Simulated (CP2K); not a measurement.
# LaBi (Fm-3m) in CP2K: notebook

The runs below take LaBi through single point, equation of state, with PBEsol.

Everything below comes from runs of CP2K 2026.2. Logs are shortened: lines on timing, memory, paths and dates and some standing lists are left out, and cuts for length are marked.

**Experimental background.**

From “Tuning the electronic and the crystalline structure of LaBi by pressure”, 2016, arxiv:1607.03560, for a powder of LaBi: bulk modulus 52 ± 1 GPa.

How close the calculation comes is told below.

## (1) Starting point

The structure is cubic, space group Fm-3m (No. 225). Conventional cell: a = 6.565 Å, b = 6.565 Å, c = 6.565 Å, α = 90.00°, β = 90.00°, γ = 90.00°. Bi (site symmetry m-3m) is surrounded by 6 La at 3.28 Å. La (site symmetry m-3m) is surrounded by 6 Bi at 3.28 Å.

## (2) Single point, PBEsol, 35.37 Å³/atom

labi_eos.inp reads:

```
&GLOBAL
  PROJECT labi_eos
  RUN_TYPE ENERGY_FORCE
  PRINT_LEVEL LOW
&END GLOBAL
&FORCE_EVAL
  METHOD QS
  STRESS_TENSOR ANALYTICAL
  &DFT
    BASIS_SET_FILE_NAME BASIS_MOLOPT_UZH
    BASIS_SET_FILE_NAME BASIS_MOLOPT_UCL
    POTENTIAL_FILE_NAME POTENTIAL_UZH
    &MGRID
      CUTOFF 450
      REL_CUTOFF 60
      NGRIDS 4
    &END MGRID
    &QS
      METHOD GPW
      EPS_DEFAULT 1.0E-9
    &END QS
    &KPOINTS
      SCHEME MONKHORST-PACK 7 7 7
      GAMMA_CENTERED T
      SYMMETRY T
      SYMMETRY_BACKEND SPGLIB
    &END KPOINTS
    &SCF
      SCF_GUESS ATOMIC
      EPS_SCF 1.0E-6
      MAX_SCF 100
      ADDED_MOS 15
      CHOLESKY OFF
      EPS_EIGVAL 1.0E-7
      &DIAGONALIZATION ON
        ALGORITHM STANDARD
      &END DIAGONALIZATION
      &MIXING ON
        METHOD BROYDEN_MIXING
        ALPHA 0.4
        BETA 1.5
        NBUFFER 8
      &END MIXING
      &SMEAR ON
        METHOD FERMI_DIRAC
        ELECTRONIC_TEMPERATURE [K] 580.226
      &END SMEAR
    &END SCF
    &XC
      &XC_FUNCTIONAL
        &GGA_X_PBE_SOL
        &END GGA_X_PBE_SOL
        &GGA_C_PBE_SOL
        &END GGA_C_PBE_SOL
      &END XC_FUNCTIONAL
    &END XC
    &PRINT
      &KPOINTS ON
      &END KPOINTS
      &MULLIKEN ON
      &END MULLIKEN
      &MO ON
        ENERGIES T
        OCCUPATION_NUMBERS T
        &EACH
          QS_SCF 0
        &END EACH
        ADD_LAST NUMERIC
      &END MO
    &END PRINT
  &END DFT
  &SUBSYS
    &CELL
      A 4.6421560185 0.0000000000 0.0000000000
      B 2.3210780092 4.0202250403 0.0000000000
      C 2.3210780092 1.3400750134 3.7903045172
      PERIODIC XYZ
    &END CELL
    &COORD
      SCALED
      Bi  0.5000000000 0.5000000000 0.5000000000
      La  0.0000000000 0.0000000000 0.0000000000
    &END COORD
    &KIND Bi
      BASIS_SET TZVP-MOLOPT-PBE-GTH-q5
      POTENTIAL GTH-PBE-q5
    &END KIND
    &KIND La
      BASIS_SET TZVP-MOLOPT-SR-GTH-q11
      POTENTIAL GTH-PBE-q11
      POTENTIAL_FILE_NAME GTH_POTENTIALS
    &END KIND
    &PRINT
      &ATOMIC_COORDINATES ON
      &END ATOMIC_COORDINATES
      &CELL ON
      &END CELL
    &END PRINT
  &END SUBSYS
  &PRINT
    &FORCES ON
    &END FORCES
    &STRESS_TENSOR ON
    &END STRESS_TENSOR
  &END PRINT
&END FORCE_EVAL
```

Potentials or basis: POTENTIAL_UZH Bi GTH-PBE-q5; GTH_POTENTIALS La GTH-PBE-q11; TZVP-MOLOPT-PBE-GTH, TZVP-MOLOPT-SR-GTH basis.

On the command line:

```bash
$ OMP_NUM_THREADS=2 cp2k.psmp -i labi_eos.inp -o labi_eos.out
```

labi_eos.out:

```text

 CP2K| version string:                                       CP2K version 2026.2
 CP2K| Input file name                                              labi_eos.inp

 GLOBAL| Force Environment number                                              1
 GLOBAL| Basis set file name                                    BASIS_MOLOPT_UZH
 GLOBAL| Potential file name                                       POTENTIAL_UZH
 GLOBAL| MM Potential file name                                     MM_POTENTIAL
 GLOBAL| Coordinate file name                                      __STD_INPUT__
 GLOBAL| Method name                                                        CP2K
 GLOBAL| Project name                                                   labi_eos
 GLOBAL| Run type                                                   ENERGY_FORCE
 GLOBAL| FFT library                                                       FFTW3
[... 5 lines left out ...]
 GLOBAL| Global print level                                                  LOW
 GLOBAL| Total number of message passing processes                             1
 GLOBAL| Number of threads for this process                                    2
 GLOBAL| CPU model name                                                  UNKNOWN

 CELL| Volume [angstrom^3]:                                            70.736603
 CELL| Vector a [angstrom]:       4.642     0.000     0.000   |a| =     4.642156
 CELL| Vector b [angstrom]:       2.321     4.020     0.000   |b| =     4.642156
 CELL| Vector c [angstrom]:       2.321     1.340     3.790   |c| =     4.642156
 CELL| Angle (b,c), alpha [degree]:                                    60.000000
 CELL| Angle (a,c), beta  [degree]:                                    60.000000
 CELL| Angle (a,b), gamma [degree]:                                    60.000000
 CELL| Numerically orthorhombic:                                              NO
 CELL| Periodicity                                                           XYZ

 CELL_REF| Volume [angstrom^3]:                                        70.736603
 CELL_REF| Vector a [angstrom     4.642     0.000     0.000   |a| =     4.642156
 CELL_REF| Vector b [angstrom     2.321     4.020     0.000   |b| =     4.642156
 CELL_REF| Vector c [angstrom     2.321     1.340     3.790   |c| =     4.642156
 CELL_REF| Angle (b,c), alpha [degree]:                                60.000000
 CELL_REF| Angle (a,c), beta  [degree]:                                60.000000
 CELL_REF| Angle (a,b), gamma [degree]:                                60.000000
 CELL_REF| Numerically orthorhombic:                                          NO
 CELL_REF| Periodicity                                                       XYZ
[... 10 lines left out ...]

  Total number of            - Atomic kinds:                                   2
                             - Atoms:                                          2
                             - Shell sets:                                     2
                             - Shells:                                        18
                             - Primitive Cartesian functions:                 12
                             - Cartesian basis functions:                     59
                             - Spherical basis functions:                     52

  Maximum angular momentum of- Orbital basis functions:                        3
                             - Local part of the GTH pseudopotential:          2
                             - Non-local part of the GTH pseudopotential:      4

 MODULE QUICKSTEP: ATOMIC COORDINATES IN ANGSTROM

   Atom Kind Element         X             Y             Z       Z(eff)     Mass
      1    1 Bi   83      4.642156      2.680150      1.895152   5.0000 208.9804
      2    2 La   57      0.000000      0.000000      0.000000  11.0000 138.9055

 SCF PARAMETERS         Density guess:                                    ATOMIC
[... 9 lines left out ...]
                        --------------------------------------------------------
[... 28 lines left out ...]
    12 Broy./Diag. 0.40E+00    2.8     0.00000180       -37.1727889204 -9.98E-06
    13 Broy./Diag. 0.40E+00    2.7     0.00000040       -37.1727914372 -2.52E-06

  *** SCF run converged in    13 steps ***

  Electronic density on regular grids:        -16.0000000003       -0.0000000003
  Core density on regular grids:               15.9999999682       -0.0000000318
  Total charge density on r-space grids:       -0.0000000320
  Total charge density g-space grids:          -0.0000000320

  Overlap energy of the core charge distribution:               0.00000000000166
  Self energy of the core charge distribution:                -75.22414229775309
  Core Hamiltonian energy:                                     14.76501096158788
  Hartree energy:                                              28.96243121197137
  Exchange-correlation energy:                                 -5.67593323031167
  Electronic entropic energy:                                  -0.00015808275420
  Fermi energy:                                                 0.24230306315516

  Total energy:                                               -37.17279143722710
  Total energy (extrapolated to T->0):                        -37.17271239585001

 MO| EIGENVALUES AND OCCUPATION NUMBERS FOR K POINT 1
 MO|
 MO|  Index      Eigenvalue [a.u.]        Eigenvalue [eV]             Occupation
 MO|      1              -0.993177             -27.025723               2.000000
 MO|      2              -0.376273             -10.238914               2.000000
 MO|      3              -0.363962              -9.903901               2.000000
 MO|      4              -0.363962              -9.903900               2.000000
 MO|      5              -0.102339              -2.784779               2.000000
 MO|      6               0.121100               3.295301               2.000000
[... 15 lines left out ...]
 MO|     22               0.571364              15.547605               0.000000
 MO|     23               0.571364              15.547612               0.000000
 MO| Sum:                                                              16.000000
 MO| E(Fermi):            0.242303 a.u.          6.593402 eV
[... 354 lines left out ...]
 MO|      3              -0.363915              -9.902637               2.000000
 MO|      4              -0.363915              -9.902636               2.000000
 MO|      5              -0.117342              -3.193037               2.000000
 MO|      6               0.155447               4.229932               2.000000
[... 15 lines left out ...]
 MO|     22               0.593110              16.139343               0.000000
 MO|     23               0.617667              16.807585               0.000000
 MO| Sum:                                                              16.000000
 MO| E(Fermi):            0.242303 a.u.          6.593402 eV

 [... the levels of further k-points ...]

 !-----------------------------------------------------------------------------!
                     Mulliken Population Analysis

 #  Atom  Element  Kind  Atomic population                           Net charge
       1     Bi       1          5.692555                             -0.692555
       2     La       2         10.307445                              0.692555
 # Total charge                             16.000000                  0.000000

 !-----------------------------------------------------------------------------!

 ENERGY| Total FORCE_EVAL ( QS ) energy [hartree]            -37.172791958761451

 FORCES| Atomic forces [hartree/bohr]
 FORCES|   Atom     x               y               z               |f|
 FORCES|      1 -1.16115350E-14 -6.91965651E-15 -4.35767530E-15   1.42020677E-14
 FORCES|      2 -8.71615213E-15  4.28393934E-15  3.28449130E-15   1.02523815E-14
 FORCES| Sum    -2.03276871E-14 -2.63571717E-15 -1.07318399E-15
 FORCES| Total atomic force                                       2.05259249E-14

 STRESS| Analytical stress tensor [bar]
 STRESS|                        x                   y                   z
 STRESS|      x        1.45778533708E+04   1.49179913686E-02   1.38095613966E-02
 STRESS|      y        1.49179913686E-02   1.45778372048E+04   5.46412227728E-03
 STRESS|      z        1.38095613966E-02   5.46412227728E-03   1.45778335920E+04
 STRESS| 1/3 Trace                                             1.45778413892E+04
 STRESS| Determinant                                           3.09798750665E+12

 STRESS| Eigenvectors and eigenvalues of the analytical stress tensor [bar]
 STRESS|                        1                   2                   3
 STRESS| Eigenvalues   1.45778256319E+04   1.45778300892E+04   1.45778684465E+04
 STRESS|      x          -0.571201825552     -0.169842991843      0.803045349036
 STRESS|      y           0.397145291040      0.799025267995      0.451480053724
 STRESS|      z           0.718334248307     -0.576811909748      0.388952347315
```

It took 44 s on 2 threads of Arm Neoverse V1, shared host; peak memory 0.38 GiB.

What came out:

```yaml
Free_energy: -1011.5231 eV
Pressure: 1.5 GPa
Band_gap_on_the_k_mesh: none (metal or under the smearing width)
Mulliken_charges: Bi -0.69; La +0.69 e
```

Caveat: Mulliken charges move with the basis; the potentials were made for another functional, which shifts forces and pressure; spin-orbit coupling is left out, which moves the levels of the heavy elements; the basis of atomic orbitals isn't converged, which shifts pressures, moduli and gaps.

## (3) Single point, PBEsol, 34.66 Å³/atom (volume scaled by 0.98)

Changes to labi_eos.inp since step 2:

```diff
@@ -12,2 +12,3 @@
     POTENTIAL_FILE_NAME POTENTIAL_UZH
+    WFN_RESTART_FILE_NAME previous-RESTART.kp
     &MGRID
@@ -28,3 +29,3 @@
     &SCF
-      SCF_GUESS ATOMIC
+      SCF_GUESS RESTART
       EPS_SCF 1.0E-6
@@ -73,5 +74,5 @@
     &CELL
-      A 4.6421560185 0.0000000000 0.0000000000
-      B 2.3210780092 4.0202250403 0.0000000000
-      C 2.3210780092 1.3400750134 3.7903045172
+      A 4.6109996702 0.0000000000 0.0000000000
+      B 2.3054998351 3.9932428512 0.0000000000
+      C 2.3054998351 1.3310809504 3.7648654654
       PERIODIC XYZ
```

Potentials or basis: POTENTIAL_UZH Bi GTH-PBE-q5; GTH_POTENTIALS La GTH-PBE-q11; TZVP-MOLOPT-PBE-GTH, TZVP-MOLOPT-SR-GTH basis.

On the command line:

```bash
$ OMP_NUM_THREADS=2 cp2k.psmp -i labi_eos.inp -o labi_eos.out
```

Run time: 49 s. Hardware: 2 threads of Arm Neoverse V1, shared host; peak memory 0.38 GiB.

It converged, with:

- Free energy: -1011.5050 eV
- Pressure: 2.7 GPa
- Band gap on the k mesh: none (metal or under the smearing width)
- Mulliken charges: Bi -0.67; La +0.67 e

Caveat: Mulliken charges move with the basis; the potentials were made for another functional, which shifts forces and pressure; spin-orbit coupling is left out, which moves the levels of the heavy elements; the basis of atomic orbitals isn't converged, which shifts pressures, moduli and gaps.

## (4) Single point, PBEsol, 36.08 Å³/atom (volume scaled by 1.02)

Changes to labi_eos.inp since step 3:

```diff
@@ -74,5 +74,5 @@
     &CELL
-      A 4.6109996702 0.0000000000 0.0000000000
-      B 2.3054998351 3.9932428512 0.0000000000
-      C 2.3054998351 1.3310809504 3.7648654654
+      A 4.6728996695 0.0000000000 0.0000000000
+      B 2.3364498347 4.0468498231 0.0000000000
+      C 2.3364498347 1.3489499410 3.8154066032
       PERIODIC XYZ
```

On the command line:

```bash
$ OMP_NUM_THREADS=2 cp2k.psmp -i labi_eos.inp -o labi_eos.out
```

Wall time 37 s (2 threads of Arm Neoverse V1, shared host); peak memory 0.37 GiB.

It converged, with:

| Property | Result |
| --- | --- |
| Free energy | -1011.5311 eV |
| Pressure | 0.4 GPa |
| Band gap on the k mesh | none (metal or under the smearing width) |
| Mulliken charges | Bi -0.71; La +0.71 e |

Caveat: Mulliken charges move with the basis; the potentials were made for another functional, which shifts forces and pressure; spin-orbit coupling is left out, which moves the levels of the heavy elements; the basis of atomic orbitals isn't converged, which shifts pressures, moduli and gaps.

## (5) Single point, PBEsol, 33.95 Å³/atom (volume scaled by 0.96)

Changes to labi_eos.inp since step 4:

```diff
@@ -74,5 +74,5 @@
     &CELL
-      A 4.6728996695 0.0000000000 0.0000000000
-      B 2.3364498347 4.0468498231 0.0000000000
-      C 2.3364498347 1.3489499410 3.8154066032
+      A 4.5794164895 0.0000000000 0.0000000000
+      B 2.2897082447 3.9658910144 0.0000000000
+      C 2.2897082447 1.3219636714 3.7390779063
       PERIODIC XYZ
```

On the command line:

```bash
$ OMP_NUM_THREADS=2 cp2k.psmp -i labi_eos.inp -o labi_eos.out
```

It took 41 s on 2 threads of Arm Neoverse V1, shared host; peak memory 0.38 GiB.

Results (log left out):

| Quantity | Value |
| --- | --- |
| Free energy | -1011.4757 eV |
| Pressure | 4.0 GPa |
| Band gap on the k mesh | none (metal or under the smearing width) |
| Mulliken charges | Bi -0.64; La +0.64 e |

Caveat: Mulliken charges move with the basis; the potentials were made for another functional, which shifts forces and pressure; spin-orbit coupling is left out, which moves the levels of the heavy elements; the basis of atomic orbitals isn't converged, which shifts pressures, moduli and gaps.

## (6) Single point, PBEsol, 36.78 Å³/atom (volume scaled by 1.04)

Changes to labi_eos.inp since step 5:

```diff
@@ -74,5 +74,5 @@
     &CELL
-      A 4.5794164895 0.0000000000 0.0000000000
-      B 2.2897082447 3.9658910144 0.0000000000
-      C 2.2897082447 1.3219636714 3.7390779063
+      A 4.7032440241 0.0000000000 0.0000000000
+      B 2.3516220120 4.0731288051 0.0000000000
+      C 2.3516220120 1.3577096017 3.8401826649
       PERIODIC XYZ
```

Potentials or basis: POTENTIAL_UZH Bi GTH-PBE-q5; GTH_POTENTIALS La GTH-PBE-q11; TZVP-MOLOPT-PBE-GTH, TZVP-MOLOPT-SR-GTH basis.

On the command line:

```bash
$ OMP_NUM_THREADS=2 cp2k.psmp -i labi_eos.inp -o labi_eos.out
```

It took 55 s on 2 threads of Arm Neoverse V1, shared host; peak memory 0.4 GiB.

The run converged. Its results:

| Item | Value |
| --- | --- |
| Free energy | -1011.5299 eV |
| Pressure | -0.6 GPa |
| Band gap on the k mesh | none (metal or under the smearing width) |
| Mulliken charges | Bi -0.73; La +0.73 e |

Caveat: Mulliken charges move with the basis; the potentials were made for another functional, which shifts forces and pressure; spin-orbit coupling is left out, which moves the levels of the heavy elements; the basis of atomic orbitals isn't converged, which shifts pressures, moduli and gaps.

## (7) Single point, PBEsol, 33.25 Å³/atom (volume scaled by 0.94)

Changes to labi_eos.inp since step 6:

```diff
@@ -74,5 +74,5 @@
     &CELL
-      A 4.7032440241 0.0000000000 0.0000000000
-      B 2.3516220120 4.0731288051 0.0000000000
-      C 2.3516220120 1.3577096017 3.8401826649
+      A 4.5473915502 0.0000000000 0.0000000000
+      B 2.2736957751 3.9381566034 0.0000000000
+      C 2.2736957751 1.3127188678 3.7129296529
       PERIODIC XYZ
```

On the command line:

```bash
$ OMP_NUM_THREADS=2 cp2k.psmp -i labi_eos.inp -o labi_eos.out
```

Wall time 50 s (2 threads of Arm Neoverse V1, shared host); peak memory 0.38 GiB.

The run converged. Its results:

```
Free energy            : -1011.4339 eV
Pressure               : 5.5 GPa
Band gap on the k mesh : none (metal or under the smearing width)
Mulliken charges       : Bi -0.61; La +0.61 e
```

Caveat: Mulliken charges move with the basis; the potentials were made for another functional, which shifts forces and pressure; spin-orbit coupling is left out, which moves the levels of the heavy elements; the basis of atomic orbitals isn't converged, which shifts pressures, moduli and gaps.

## (8) Single point, PBEsol, 37.49 Å³/atom (volume scaled by 1.06)

Changes to labi_eos.inp since step 7:

```diff
@@ -74,5 +74,5 @@
     &CELL
-      A 4.5473915502 0.0000000000 0.0000000000
-      B 2.2736957751 3.9381566034 0.0000000000
-      C 2.2736957751 1.3127188678 3.7129296529
+      A 4.7332018001 0.0000000000 0.0000000000
+      B 2.3666009000 4.0990730001 0.0000000000
+      C 2.3666009000 1.3663576667 3.8646430866
       PERIODIC XYZ
```

On the command line:

```bash
$ OMP_NUM_THREADS=2 cp2k.psmp -i labi_eos.inp -o labi_eos.out
```

Run time: 40 s. Hardware: 2 threads of Arm Neoverse V1, shared host; peak memory 0.4 GiB.

Results (log left out):

```
Free energy            : -1011.5205 eV
Pressure               : -1.5 GPa
Band gap on the k mesh : none (metal or under the smearing width)
Mulliken charges       : Bi -0.75; La +0.75 e
```

Caveat: Mulliken charges move with the basis; the potentials were made for another functional, which shifts forces and pressure; spin-orbit coupling is left out, which moves the levels of the heavy elements; the basis of atomic orbitals isn't converged, which shifts pressures, moduli and gaps.

## (9) Equation of state, PBEsol

Potentials or basis: POTENTIAL_UZH Bi GTH-PBE-q5; GTH_POTENTIALS La GTH-PBE-q11; TZVP-MOLOPT-PBE-GTH, TZVP-MOLOPT-SR-GTH basis.

This step only gathers the single runs of the series.

What came out:

```
Equilibrium volume                      : 36.33 Å³/atom
Bulk modulus                            : 51 GPa
Pressure derivative of the bulk modulus : 4.2
```

Energy against volume, from the lowest point:
| volume (Å³/atom) | energy (meV/atom) |
| --- | --- |
| 33.246 | 48.58 |
| 33.954 | 27.71 |
| 34.661 | 13.05 |
| 35.368 | 3.99 |
| 36.076 | 0.00 |
| 36.783 | 0.58 |
| 37.490 | 5.29 |

Caveat: the potentials were made for another functional, which shifts forces and pressure; spin-orbit coupling is left out, which moves the levels of the heavy elements; the basis of atomic orbitals isn't converged, which shifts pressures, moduli and gaps.

## (10) Against experiment

Step 9. A measured bulk modulus of LaBi is 52 GPa (powder; “Tuning the electronic and the crystalline structure of LaBi by pressure”, 2016, arxiv:1607.03560); the calculated 51 GPa misses it by -1.5 %. The fit is for a static lattice scaled at fixed shape and fixed fractional positions.
